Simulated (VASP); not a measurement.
Crystal: Si.

```
Si
1.0
     0.00000    2.72185    2.72185
     2.72185    0.00000    2.72185
     2.72185    2.72185    0.00000
Si
2
Direct
  0.50000 0.50000 0.50000
  0.75000 0.75000 0.75000
```

Base run:

* Program: VASP 6.6.1
* Functional: PW91
* Potentials or basis: VASP PAW PBE potentials, release 64 (Si)
* Cutoff: 520 eV
* k mesh: 8 × 8 × 8
* Occupations: fermi-dirac, width 0.05 eV
* Spin: no spin polarisation

Its results: band gap on the k mesh 0.64 eV, indirect (least direct gap 2.58 eV).

Q: After a change of settings the same cell gave: band gap on the k mesh 1.20 eV, indirect (least direct gap 2.97 eV). Which change was it?
A. functional from PW91 to revPBE
B. functional from PW91 to PBE; cutoff from 520 eV to 500 eV; further incar settings from ALGO = Normal; EDIFF = 1e-07; NBANDS = 11 to ALGO = Fast; EDIFF = 1e-06; NBANDS = 11
C. functional from PW91 to LAK
D. functional from PW91 to revTPSS; further incar settings from ALGO = Normal; EDIFF = 1e-07; NBANDS = 11 to ALGO = Normal; EDIFF = 1e-06; NBANDS = 11

A: C.

LAK gives the wider gap, since meta-GGAs in the generalised Kohn-Sham scheme recover part of the derivative discontinuity.

Not every run made on this cell is shown here.

Time and hardware: 8 timed runs behind this (inputs of 2 atoms) took 15 s to 3.2 min of wall time each (median 61 s), on one MPI rank of various Intel Xeon processors. Of these: PBE band structure (2 runs), 15 to 24 s each; LAK band structure, 3.2 min. Launch command: `mpirun -np 1 vasp_std > vasp.out`. This isn't a like-for-like benchmark. The hosts were shared with other jobs, which can slow a run.
